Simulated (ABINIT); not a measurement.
TiPd:

```
CELL_PARAMETERS angstrom
3.18000 0.00000 0.00000
0.00000 3.18000 0.00000
0.00000 0.00000 3.18000
ATOMIC_POSITIONS crystal
Pd 0.00000 0.00000 0.00000
Ti 0.50000 0.50000 0.50000
```

Base run:

```yaml
Program: ABINIT 10.8.3 (patched build)
Functional: RPBE
Potentials_or_basis: JTH PAW PBE v2.0
Cutoff: 626 eV
k_mesh: 8 × 8 × 8
Occupations: fermi-dirac, width 0.05 eV
Spin: no spin polarisation
```

Its results: band gap on the k mesh none (metal or under the smearing width); pressure 3.5 GPa.

Task: After a change of settings the same cell gave: band gap on the k mesh none (metal or under the smearing width); pressure -0.1 GPa. Which change was it?
A. functional from RPBE to PBEsol; k mesh from 8 × 8 × 8 to 5 × 5 × 5
B. functional from RPBE to PBEsol; k mesh from 8 × 8 × 8 to 10 × 10 × 10
C. functional from RPBE to BP86

Result: C.

Caveats: the PAW data sets were made with another functional, which shifts forces and pressure a little.

Timing: 5 timed runs behind this (inputs of 2 atoms) needed 45 s to 3.4 min of wall time each (median 2.2 min), on one thread of Arm Neoverse N1. The hosts were shared with other jobs, which can slow a run.
